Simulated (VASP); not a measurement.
Write the native input for VASP 6.6.1 that does the following.

- Task: single point
- Functional: PBEsol
- Potentials or basis: VASP PAW PBE potentials, release 64 (Y_sv, N)
- Cutoff: 520 eV
- k mesh: 12 × 12 × 8
- Occupations: gaussian, width 0.05 eV
- Spin: no spin polarisation
- Dipole correction: no
- Further INCAR settings: ALGO = Fast; EDIFF = 1e-06; NBANDS = 24

The structure of YN lies in POSCAR:

```
YN
1.0
    3.9498620994      0.0000000000      0.0000000000
   -1.9749310497      3.4206809196      0.0000000000
    0.0000000000      0.0000000000      4.8939448085
Y N
2 2
Direct
    0.3333333300      0.6666666700      0.7500000000
    0.6666666700      0.3333333300      0.2500000000
    0.3333333300      0.6666666700      0.2500000000
    0.6666666700      0.3333333300      0.7500000000
```

The cell comes from a database or a generator and needn't be the stable form of this composition.

The cell isn't the ideal one: strained and moved within the space group.

The input as run:

INCAR

```
ALGO     = Fast           # electronic algorithm
EDIFF    = 1E-6           # SCF threshold, eV
ENCUT    = 520            # plane-wave cutoff, eV
GGA      = PS             # functional
ISIF     = 2              # what is computed and relaxed
ISMEAR   = 0              # smearing method
LASPH    = True           # aspherical terms in the spheres
LCHARG   = True           # write CHGCAR
LELF     = True           # ELF
LREAL    = False          # projectors in reciprocal space
LVHAR    = True         
LWAVE    = False          # write WAVECAR
NBANDS   = 24             # bands
NELM     = 100            # most SCF steps
PREC     = Accurate       # precision mode
SIGMA    = 0.05           # smearing width, eV
```

KPOINTS

```
k-points
0
Gamma
  12 12 8
```

Potentials or basis: VASP PAW PBE potentials, release 64 (Y_sv, N).

Command:

```sh
$ cat potpaw_PBE.64/Y_sv/POTCAR potpaw_PBE.64/N/POTCAR > POTCAR
$ mpirun -np 1 vasp_std > vasp.out
```

It gave:

```json
{
  "Pressure": "1.8 GPa",
  "Band gap on the k mesh": "0.62 eV, indirect (least direct gap 0.78 eV)"
}
```

Caveat: the PAW data sets were made with another functional, which shifts forces and pressure a little.

It took 2.2 min on 1 thread of Intel(R) Xeon(R) 6975P-C (Granite Rapids), on a shared host, peak memory 0.29 GiB.
